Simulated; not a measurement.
SiC (Moissanite 3C), 2 atoms in the cell. It takes space group F-43m (No. 216, cubic). The conventional cell has a = 4.358 Å, b = 4.358 Å, c = 4.358 Å, α = 90.00°, β = 90.00°, γ = 90.00°. Si (site symmetry -43m) has 4 C at 1.89 Å as nearest neighbours. C (site symmetry -43m) has 4 Si at 1.89 Å as nearest neighbours. 

```yaml
Program: an electronic-structure code
Task: single point
Functional: PBE
Potentials_or_basis: all-electron LAPW, scalar-relativistic
Cutoff: 349 eV (chosen from the basis error)
Basis_error_allowed: 0.001 eV/atom
k_mesh: 10 × 10 × 10
Occupations: gaussian, width 0.02 eV
Spin: no spin polarisation
```

Potentials or basis: all-electron LAPW, scalar-relativistic.

The run is started by

```console
$ dft run input.yaml --threads 1 --pin off --max-ram 3072MiB --backend cpu --events-out ev --progress --plain --runs-dir out
```

Hardware: 1 thread of Intel(R) Xeon(R) Platinum 8375C CPU @ 2.90GHz (Ice Lake), with other jobs on the host.

Problem. How long does it take, and how much memory?

Solution. Run time: 5.4 s on 1 thread of Intel(R) Xeon(R) Platinum 8375C CPU @ 2.90GHz (Ice Lake), with other jobs on the host, peak memory 0.29 GiB. Counts: scf iterations 7, plane waves 331, k points 47, bands 13.
